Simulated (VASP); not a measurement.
# KBr3 (P6_3/mmc) in VASP: reference runs

How does KBr3 come out in PBE? The cell is run as given and disturbed.

Program: VASP 6.6.1. These are calculated values, not measurements. Logs are shortened: lines on timing, memory, paths and dates and some standing lists are left out, and cuts for length are marked.

### Step 1. The crystal as given

Symmetry: P6_3/mmc, No. 194, hexagonal system. The conventional cell has a = 6.412 Å, b = 6.412 Å, c = 7.087 Å, α = 90.00°, β = 90.00°, γ = 120.00°. Around Br (site symmetry mm2) lie 4 Br at 3.19 to 3.22 Å and 2 K at 3.21 Å. K (site symmetry -6m2) has 6 Br at 3.21 Å as nearest neighbours.

The cell comes from a database or a generator and needn't be the stable form of this composition.

### Step 2. Single point, PBE

INCAR reads:

```
SYSTEM = KBr3
PREC = Accurate
ENCUT = 520
EDIFF = 1E-7
ISMEAR = -1
SIGMA = 0.05
LREAL = .False.
LASPH = .True.
NELM = 100
ALGO = Normal
ISIF = 2
LWAVE = .False.
LCHARG = .False.
GGA = PE
NBANDS = 40
```

KPOINTS reads:

```
regular mesh
0
Gamma
  5 5 4
  0 0 0
```

POSCAR reads:

```
KBr3
1.0
    6.4123585143      0.0000000000      0.0000000000
   -3.2061792572      5.5532653716      0.0000000000
    0.0000000000      0.0000000000      7.0870377701
Br K
6 2
Direct
    0.3351083300      0.1675541650      0.7500000000
    0.8324458350      0.1675541650      0.7500000000
    0.8324458350      0.6648916700      0.7500000000
    0.6648916700      0.8324458350      0.2500000000
    0.1675541650      0.8324458350      0.2500000000
    0.1675541650      0.3351083300      0.2500000000
    0.6666666667      0.3333333333      0.2500000000
    0.3333333333      0.6666666667      0.7500000000
```

Potentials or basis: VASP PAW PBE potentials, release 64 (Br, K_sv).

Launch:

```bash
cat potpaw_PBE.64/Br/POTCAR potpaw_PBE.64/K_sv/POTCAR > POTCAR
mpirun -np 1 vasp_std > vasp.out
```

OUTCAR:

```text
SYSTEM = KBr3
   PREC = Accurate
   ENCUT = 520
   EDIFF = 1E-7
   ISMEAR = -1
   LREAL = .False.
   LASPH = .True.
   NELM = 100
   ISIF = 2
   GGA = PE

 ion  position               nearest neighbor table
   1  0.335  0.168  0.750-   8 3.21   8 3.21
   2  0.832  0.168  0.750-   8 3.21   8 3.21
   3  0.832  0.665  0.750-   8 3.21   8 3.21
   4  0.665  0.832  0.250-   7 3.21   7 3.21
   5  0.168  0.832  0.250-   7 3.21   7 3.21
   6  0.168  0.335  0.250-   7 3.21   7 3.21
   7  0.667  0.333  0.250-   6 3.21   4 3.21   5 3.21   5 3.21   6 3.21   4 3.21
   8  0.333  0.667  0.750-   3 3.21   1 3.21   2 3.21   2 3.21   3 3.21   1 3.21

  LATTYP: Found a hexagonal cell.
 ALAT       =     6.4123585143
 C/A-ratio  =     1.1052154608

  Lattice vectors:

 A1 = (   6.4123585143,   0.0000000000,   0.0000000000)
 A2 = (  -3.2061792572,   5.5532653716,   0.0000000000)
 A3 = (   0.0000000000,   0.0000000000,   7.0870377701)

Analysis of symmetry for initial positions (statically):
=====================================================================
 Subroutine PRICEL returns:
 Original cell was already a primitive cell.

 Routine SETGRP: Setting up the symmetry group for a
 hexagonal supercell.

 Subroutine GETGRP returns: Found 24 space group operations
 (whereof 12 operations were pure point group operations)
 out of a pool of 24 trial point group operations.

The static configuration has the point symmetry D_3d.
 The point group associated with its full space group is D_6h.

Analysis of symmetry for dynamics (positions and initial velocities):
=====================================================================
 Subroutine PRICEL returns:
 Original cell was already a primitive cell.

 Routine SETGRP: Setting up the symmetry group for a
 hexagonal supercell.

 Subroutine GETGRP returns: Found 24 space group operations
 (whereof 12 operations were pure point group operations)
 out of a pool of 24 trial point group operations.

The dynamic configuration has the point symmetry D_3d.
 The point group associated with its full space group is D_6h.

 Subroutine INISYM returns: Found 24 space group operations
 (whereof 12 operations are pure point group operations),
 and found     1 'primitive' translations

----------------------------------------------------------------------------------------
[... 98 lines left out ...]
   NSW    =      0    number of steps for IOM
   IBRION =     -1    ionic relax: 0-MD 1-quasi-New 2-CG
   NFREE  =      0    steps in history (QN), initial steepest desc. (CG)
   ISIF   =      2    stress and relaxation
   ISYM   =      2    0-nonsym 1-usesym 2-fastsym
   POTIM  = 0.5000    time-step for ionic-motion
   TEBEG  =    0.0;   TEEND  =   0.0 temperature during run
   PSTRESS=    0.0 pullay stress
   NELECT =      60.0000    total number of electrons
   NUPDOWN=      -1.0000    fix difference up-down
   EMIN   =  10.00;   EMAX   =-10.00  energy-range for DOS
   EFERMI =   0.00;   METHOD = LEGACY
   ISMEAR =    -1;   SIGMA  =   0.05  broadening in eV -4-tet -1-fermi 0-gaus
   EFERMI_NEDOS =   21; number of points for ismear=-14 and -15
   IALGO  =     38    algorithm
   IMIX   =      4    mixing-type and parameters
     AMIX     =   0.40;   BMIX     =  1.00
     AMIX_MAG =   1.60;   BMIX_MAG =  1.00
  volume/ion in A,a.u.               =      31.55       212.88
  Fermi-wavevector in a.u.,A,eV,Ry     =   1.014180  1.916522 13.994415  1.028561
  Thomas-Fermi vector in A             =   2.147392
   LORBIT       =      0    0 simple, 1 ext, 2 COOP (PROOUT), +10 PAW based schemes
   GGA     = PE    functional components
   LHFCALC =     F    Hartree Fock is set to
   AEXX    =    0.0000 exact exchange contribution
   IVDW    =     0    specifies the selected vdW correction
   LEPSILON=     F    determine dielectric tensor
   LRPA    =     F    only Hartree local field effects (RPA)
 non-spin polarized calculation
  energy-cutoff  :      520.00
  volume of cell :      252.37
 maximum number of plane-waves:      6822
 NGX is ok and might be reduce to    48
   NGX = 23   NGY = 23   NGZ = 27

 number of electron      60.0000005 magnetization

 Free energy of the ion-electron system (eV)
  ---------------------------------------------------
  ext. energy  EPLUGINS =         0.00000000
  ---------------------------------------------------
  free energy    TOTEN  =       -16.94690186 eV

  energy without entropy =      -16.87612486  energy(sigma->0) =      -16.91151336

 E-fermi :   0.0775     XC(G=0):  -8.1411

 val. band max:        0.0750464805   @ k =   0.4000   0.2000   0.5000
 cond. band min:       0.0804298709   @ k =   0.0000   0.0000   0.0000
 fundamental gap:      0.0053833904
 Fermi energy:         0.0774876565

 k-point     1 :       0.0000    0.0000    0.0000
  band No.  band energies     occupation
      1     -28.5990      2.00000
      2     -28.5975      2.00000
      3     -14.4755      2.00000
      4     -14.2659      2.00000
      5     -13.3924      2.00000
      6     -13.3924      2.00000
[... 634 lines left out ...]
     39       8.0383      0.00000
     40       8.0383      0.00000

------------------------ aborting loop because EDIFF is reached ----------------------------------------

  FORCE on cell =-STRESS in cart. coord.  units (eV):
  Direction    XX          YY          ZZ          XY          YZ          ZX
  --------------------------------------------------------------------------------------
  -------------------------------------------------------------------------------------
  Total        1.1228112      1.1228112      1.3620860     -0.0000000     -0.0000000      0.0000000
  in kB        7.1283063      7.1283063      8.6473722     -0.0000000     -0.0000000      0.0000000
  external PRESSURE =       7.6346616 kB  Pullay stress =       0.0000000 kB

 VOLUME and BASIS-vectors are now :
 -----------------------------------------------------------------------------
  energy-cutoff  :      520.00
  volume of cell :      252.37
      direct lattice vectors                 reciprocal lattice vectors
     6.412358514  0.000000000  0.000000000     0.155948860  0.090037116  0.000000000
    -3.206179257  5.553265372  0.000000000     0.000000000  0.180074233  0.000000000
     0.000000000  0.000000000  7.087037770     0.000000000  0.000000000  0.141102677

 POSITION                                       TOTAL-FORCE (eV/Angst)
 -----------------------------------------------------------------------------------
      1.61163      0.93047      5.31528         0.007450      0.004301      0.000000
      4.80073      0.93047      5.31528        -0.007450      0.004301      0.000000
      3.20618      3.69232      5.31528         0.000000     -0.008603     -0.000000
      1.59455      4.62279      1.77176        -0.007450     -0.004301      0.000000
     -1.59455      4.62279      1.77176         0.007450     -0.004301      0.000000
     -0.00000      1.86095      1.77176        -0.000000      0.008603     -0.000000
      3.20618      1.85109      1.77176         0.000000      0.000000      0.000000
     -0.00000      3.70218      5.31528         0.000000     -0.000000      0.000000
 -----------------------------------------------------------------------------------
    total drift:                                0.000000     -0.000000      0.000000

  FREE ENERGIE OF THE ION-ELECTRON SYSTEM (eV)
  ---------------------------------------------------
  free  energy   TOTEN  =       -16.9469018616 eV

  energy  without entropy=      -16.8761248562  energy(sigma->0) =      -16.91151336
```

OSZICAR:

```text
N       E                     dE             d eps       ncg     rms          rms(c)
DAV:   1     0.452816656817E+03    0.45282E+03   -0.26214E+04  1200   0.130E+03
DAV:   2     0.217657345231E+02   -0.43105E+03   -0.42220E+03  1632   0.295E+02
DAV:   3    -0.163451684174E+02   -0.38111E+02   -0.37876E+02  1680   0.834E+01
DAV:   4    -0.171711717376E+02   -0.82600E+00   -0.82334E+00  1648   0.131E+01
DAV:   5    -0.172173997810E+02   -0.46228E-01   -0.46221E-01  1752   0.183E+00    0.824E+00
DAV:   6    -0.169967927662E+02    0.22061E+00   -0.20600E-01  1432   0.177E+00    0.489E+00
DAV:   7    -0.169460076099E+02    0.50785E-01   -0.32286E-01  1440   0.220E+00    0.538E-01
DAV:   8    -0.169472630099E+02   -0.12554E-02   -0.41756E-02  1440   0.764E-01    0.178E-01
DAV:   9    -0.169465760631E+02    0.68695E-03   -0.24827E-03  1608   0.172E-01    0.813E-02
DAV:  10    -0.169468854872E+02   -0.30942E-03   -0.43704E-04  1504   0.952E-02    0.454E-02
DAV:  11    -0.169469012551E+02   -0.15768E-04   -0.50910E-05  1496   0.308E-02    0.960E-03
DAV:  12    -0.169469013637E+02   -0.10859E-06   -0.31968E-06  1608   0.698E-03    0.420E-03
DAV:  13    -0.169469018056E+02   -0.44196E-06   -0.11972E-06  1440   0.534E-03    0.118E-03
DAV:  14    -0.169469018616E+02   -0.55969E-07   -0.14440E-07   976   0.173E-03
   1 F= -.16946902E+02 E0= -.16911513E+02  d E =-.707770E-01
```

It took 1.8 min on 1 thread of Intel Xeon 6975P-C (Granite Rapids), shared host; peak memory 0.4 GiB.

What came out:

```
Free energy            : -16.9469 eV
Pressure               : 0.8 GPa
Largest force          : 0.009 eV/Å
Band gap on the k mesh : none (metal or under the smearing width)
```

Forces in eV/Å, atoms in the order of the input:
```
Br   0.007  0.004  0.000
Br  -0.007  0.004  0.000
Br   0.000 -0.009  0.000
Br  -0.007 -0.004  0.000
Br   0.007 -0.004  0.000
Br   0.000  0.009  0.000
K    0.000  0.000  0.000
K    0.000  0.000  0.000
```

Stress tensor (GPa, compression positive):
```
0.71 0.00 0.00
0.00 0.71 0.00
0.00 0.00 0.86
```

Levels at points of the mesh, in eV from the Fermi level:
```csv
k point,band 27,band 28,band 29,band 30,band 31,band 32,band 33,band 34
"(0.00, 0.00, 0.00)",-0.25,0.00,0.57,0.57,0.60,0.60,4.56,6.07
"(0.00, 0.00, 0.50)",-0.13,-0.13,0.58,0.58,0.58,0.58,5.70,5.70
```

### Step 3. Single point, PBE (atoms moved at random, drawn with an rms of 0.05 Å)

INCAR reads:

```
ALGO = Normal
EDIFF = 1E-7
ENCUT = 520
GGA = PE
ISIF = 2
ISMEAR = -1
LASPH = True
LCHARG = False
LREAL = False
LWAVE = False
NBANDS = 40
NELM = 100
PREC = Accurate
SIGMA = 0.05
```

KPOINTS reads:

```
k-points
0
Gamma
  5 5 4
```

POSCAR reads:

```
KBr3
1.0
    6.4123585143      0.0000000000      0.0000000000
   -3.2061792572      5.5532653716      0.0000000000
    0.0000000000      0.0000000000      7.0870377701
Br K
6 2
Direct
    0.3331540000      0.1625080000      0.7579600000
    0.8280970000      0.1696320000      0.7458710000
    0.8319980000      0.6678090000      0.7586340000
    0.6608690000      0.8328380000      0.2522560000
    0.1718890000      0.8306340000      0.2501700000
    0.1705310000      0.3341860000      0.2469660000
    0.6738840000      0.3377930000      0.2501510000
    0.3311120000      0.6700740000      0.7486040000
```

Potentials or basis: VASP PAW PBE potentials, release 64 (Br, K_sv).

Launch:

```bash
cat potpaw_PBE.64/Br/POTCAR potpaw_PBE.64/K_sv/POTCAR > POTCAR
mpirun -np 1 vasp_std > vasp.out
```

Wall time 5.8 min (1 thread of Intel Xeon 6975P-C (Granite Rapids), shared host); peak memory 0.58 GiB.

The run converged. Its results:

* Free energy: -16.9362 eV
* Pressure: 0.8 GPa
* Largest force: 0.123 eV/Å
* Band gap on the k mesh: none (metal or under the smearing width)

Forces in eV/Å, atoms in the order of the input:
```
Br  -0.058  0.091 -0.059
Br   0.013  0.012  0.065
Br  -0.014  0.007 -0.052
Br   0.080  0.017 -0.013
Br  -0.037  0.084  0.037
Br   0.006 -0.076  0.038
K   -0.055 -0.032 -0.003
K    0.065 -0.102 -0.013
```

Stress tensor (GPa, compression positive):
```
 0.76 -0.03 -0.04
-0.03  0.79  0.05
-0.04  0.05  0.85
```

Levels at points of the mesh, in eV from the Fermi level:
| k point | band 26 | band 27 | band 28 | band 29 | band 30 | band 31 | band 32 | band 33 | band 34 | band 35 |
| --- | --- | --- | --- | --- | --- | --- | --- | --- | --- | --- |
| (0.00, 0.00, 0.00) | -0.74 | -0.25 | 0.00 | 0.56 | 0.57 | 0.59 | 0.60 | 4.56 | 6.07 | 6.41 |
| (0.00, 0.00, 0.50) | -0.95 | -0.14 | -0.12 | 0.57 | 0.58 | 0.58 | 0.59 | 5.70 | 5.72 | 6.45 |
